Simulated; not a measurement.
Energy ranking of KPb structures

Level of theory: DFT PBE, scalar-relativistic, plane waves, PAW. Settings: cutoff 420 eV, Γ-centred meshes no coarser than 0.19 Å⁻¹ for metals and 0.3 Å⁻¹ for insulators (2π included), Gaussian smearing.

Temperature and zero-point effects are left out. Only the structures computed here compete, so a lower one can exist. For metals, differences of a few meV/atom aren't resolved. Spin–orbit coupling is left out. No run is spin-polarised.

```tsv
#	started from	space group	atoms	V (Å³/atom)	ΔE (meV/atom)	gap on mesh (eV)
1	database cell	I4_1/acd (No. 142)	32	41.6	0	0.38
2	NaTl (B32) type	Fd-3m (No. 227)	4	36.7	117	0.00
3	rock salt type	Fm-3m (No. 225)	2	46.4	630	0.00
4	wurtzite type, changed	P6_3/mmc (No. 194)	4	59.5	798	0.00
```

The lowest structure: Space group I4_1/acd (No. 142), tetragonal, a = 11.750 Å, c = 19.284 Å. Around K on Wyckoff site e (8 atoms of the primitive cell) lie 8 Pb at 3.87–3.94 Å and 4 K at 4.05–4.10 Å; K on Wyckoff site f (8 atoms of the primitive cell) is coordinated by 6 Pb at 3.76–3.88 Å and 5 K at 4.05–4.12 Å; Pb has 3 Pb at 3.16–3.18 Å. Its energy against the elements is -0.240 eV/atom. Energies over the elements count from the lowest elemental structures computed at the same level, with no empirical corrections.

```xyz
32
Lattice="-5.8748 5.8748 9.6420 5.8748 -5.8748 9.6420 5.8748 5.8748 -9.6420" Properties=species:S:1:pos:R:3 pbc="T T T"
K     4.3565   -2.9374    7.2315
K     2.9374   -1.5183   12.0526
K     2.9374    7.3931    2.4105
K     1.5183    8.8122   -2.4105
K     1.5183    2.9374    7.2315
K     2.9374    1.5183    2.4105
K     2.9374    4.3565   12.0526
K     4.3565    2.9374   -2.4105
K     7.3301    1.4552    0.0000
K    -1.4552    1.4552    4.8210
K     1.4552   -1.4552    4.8210
K    -1.4552    4.4196    9.6420
K     4.4196    4.4196    4.8210
K     1.4552    4.4196    0.0000
K     4.4196    1.4552    9.6420
K     1.4552    1.4552   14.4631
Pb    0.7173    4.4697    3.6906
Pb    4.4697    0.7173    5.9515
Pb    7.2800   -0.7173    5.9515
Pb    0.7173    1.4051   10.7725
Pb    5.1575    4.4697    1.1305
Pb    1.4051    0.7173   -1.1305
Pb    4.4697    5.1575    8.5116
Pb   -0.7173    7.2800    3.6906
Pb    5.1575   -4.4697   10.7725
Pb    1.4051   -0.7173    8.5116
Pb    4.4697    6.5922   -1.1305
Pb    5.1575   -1.4051    3.6906
Pb    6.5922    1.4051    3.6906
Pb   -1.4051    5.1575    5.9515
Pb    1.4051    6.5922    5.9515
Pb    0.7173   10.3445    1.1305
```

The second: Space group Fd-3m (No. 227), cubic, a = 8.374 Å. Around K lie 4 Pb at 3.63 Å, 4 K at 3.63 Å and 6 Pb at 4.19 Å; Pb has 4 Pb at 3.63 Å, 4 K at 3.63 Å and 6 K at 4.19 Å.

Problem. At what pressure would number 2, the only denser structure, take over if both were incompressible?

Solution. ΔE/ΔV is 117 meV/atom over 41.60 − 36.70 Å³/atom, about 3.8 GPa. This crude estimate ignores compression.

Run times: 8 of the runs behind this took 3.5 s to 35 min of wall time each (median 29 s), on 1 to 4 threads of Arm Neoverse N1 or Intel Xeon 6975P-C (Granite Rapids), where recorded. Launch command of the longest: `dft run input.yaml --threads 4 --pin off --max-ram 10240MiB --backend cpu --events-out ev --progress --plain --runs-dir out`. Some hosts were shared, so the times are rough. The program was a development build.
